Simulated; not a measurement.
A crystal relaxed with r2SCAN in a PAW code has space group C2/c (No. 15) and a = 6.698 Å, b = 8.944 Å, c = 7.065 Å, β = 113.4°.

```tsv
atom	site	x	y	z
Ca	4e	0.5000	0.1678	0.2500
Mg	4a	0.0000	0.0000	0.0000
As	4e	0.5000	0.8213	0.2500
O	8f	0.3210	0.9380	0.0768
O	8f	0.3867	0.2848	0.8797
Xx	4e	0.5000	0.4182	0.2500
```

The r2SCAN gap is direct at Γ: 5.11 eV. HSE06 gives a direct gap of 6.32 eV at Γ. PBE gives a direct gap of 4.44 eV at Γ. Meshes: r2SCAN 6×6×4, HSE06 4×4×2, PBE 6×6×4. r2SCAN's ε∞ is 2.8, 2.9 and 2.8 along x, y and z.

Problem. Which element is Xx?
A. I
B. Br
C. F
D. H

Solution. C. Xx is F: a 16-atom cell of CaMgAsO₄F (C2/c) from a materials database. Around Ca lie 1 F at 2.24 Å and 6 O at 2.42–2.63 Å; around Mg lie 2 F at 1.91 Å and 4 O at 2.07–2.12 Å; around As lie 4 O at 1.69 Å; around O lie 1 As at 1.69 Å and 1 Mg at 2.07 Å and 1 Ca at 2.45 Å; around O lie 1 As at 1.69 Å and 1 Mg at 2.12 Å and 2 Ca at 2.42–2.63 Å; around F lie 2 Mg at 1.91 Å and 1 Ca at 2.24 Å.

The values are computed, spin-unpolarised, and not measurements.

Spin-orbit coupling is left out.

The meshes of the hybrids are coarse, so their gaps aren't converged to the digits shown.

For a response run the program warns that the ground state's bands aren't all converged, so ε∞ carries an extra error.

Time and hardware: 7 timed runs behind this (inputs of 16 atoms) took 31 s to 2.4 min of wall time each (median 52 s), on one NVIDIA H100 GPU, with 2 threads of AMD EPYC 7R13 (Zen 3). For example: PBE relaxation, 31 s; PBE band structure, 36 s; r2SCAN single point, 42 s; r2SCAN relaxation, 52 s; HSE06 single point, 2.4 min. This isn't a like-for-like benchmark. The hosts were shared with other jobs. The program was a development build.
